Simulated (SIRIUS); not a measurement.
Set up this calculation in SIRIUS 7.10.0, as the native input.

- Task: single point
- Functional: PBEsol
- Potentials or basis: PseudoDojo 0.4.1 PBEsol standard (scalar relativistic)
- Cutoff: 983 eV
- Density cutoff: 3932 eV
- k mesh: 8 × 8 × 3
- Occupations: fermi-dirac, width 0.05 eV
- Spin: no spin polarisation
- Libxc names: ["XC_GGA_X_PBE_SOL", "XC_GGA_C_PBE_SOL"]
- Energy tol: 1e-08 Ha
- Density tol: 1e-06
- Mixer: anderson
- Mixing beta: 0.7
- Max scf: 100
- Radial cutoff for the potentials' integrals: 6.5 bohr

SnS2:

```
CELL_PARAMETERS angstrom
3.67585 0.00000 0.00000
-1.83792 3.18338 0.00000
0.00000 0.00000 12.33895
ATOMIC_POSITIONS crystal
Sn 0.66667 0.33333 0.12501
Sn 0.33333 0.66667 0.62501
S 0.00000 0.00000 0.50659
S 0.00000 0.00000 0.00659
S 0.33333 0.66667 0.24340
S 0.66667 0.33333 0.74340
```

Measurements of this composition are mostly on another form, of space group No. 164.

One way to write it, as run:

sirius.json

```json
{
  "control": {
    "processing_unit": "cpu",
    "verbosity": 2,
    "num_bands_to_print": 37,
    "print_forces": true,
    "print_stress": true
  },
  "parameters": {
    "electronic_structure_method": "pseudopotential",
    "xc_functionals": ["XC_GGA_X_PBE_SOL", "XC_GGA_C_PBE_SOL"],
    "gk_cutoff": 8.5,
    "pw_cutoff": 17.0,
    "ngridk": [8, 8, 3],
    "shiftk": [0, 0, 0],
    "smearing": "fermi_dirac",
    "smearing_width": 0.0018374661,
    "num_bands": 37,
    "num_mag_dims": 0,
    "num_dft_iter": 100,
    "energy_tol": 1e-08,
    "density_tol": 1e-06
  },
  "iterative_solver": {
    "type": "davidson",
    "min_tolerance": 1e-09,
    "tolerance_scale": [0.1, 0.25]
  },
  "mixer": {
    "type": "anderson",
    "beta": 0.7,
    "max_history": 8
  },
  "settings": {
    "tol_ne": 1e-10,
    "pseudo_grid_cutoff": 6.5
  },
  "unit_cell": {
    "lattice_vectors": [
      [6.946343880205, 0.0, 0.0],
      [-3.473171940008, 6.015710263614, 0.0],
      [0.0, 0.0, 23.317233557629]
    ],
    "atom_coordinate_units": "lattice",
    "atom_types": ["Sn", "S"],
    "atom_files": {
      "Sn": "Sn.json",
      "S": "S.json"
    },
    "atoms": {
      "Sn": [
        [0.6666666667, 0.3333333333, 0.12501007],
        [0.3333333333, 0.6666666667, 0.62501007]
      ],
      "S": [
        [0.0, 0.0, 0.50658781],
        [0.0, 0.0, 0.00658781],
        [0.3333333333, 0.6666666667, 0.24340412],
        [0.6666666667, 0.3333333333, 0.74340412]
      ]
    }
  }
}
```

Potentials or basis: PseudoDojo 0.4.1 PBEsol standard (scalar relativistic).

Command:

```bash
$ upf_to_json Sn.upf
$ upf_to_json S.upf
$ OMP_NUM_THREADS=1 sirius.scf --input=sirius.json --output=out.json --task=0
```

It gave:

| Quantity | Value |
| --- | --- |
| Pressure | -0.3 GPa |
| Largest force | 0.085 eV/Å |
| Band gap on the k mesh | 1.31 eV |

Caveat: spin-orbit coupling is left out, which moves the levels of the heavy elements; an odd mesh through Γ misses points on the zone boundary, where band edges often lie; this functional lacks dispersion, which binds the layers, so the pressure and a relaxed spacing across them are unreliable.

It took 4.9 min on 1 thread of Arm Neoverse V1 (shared host), peak memory 0.92 GiB.
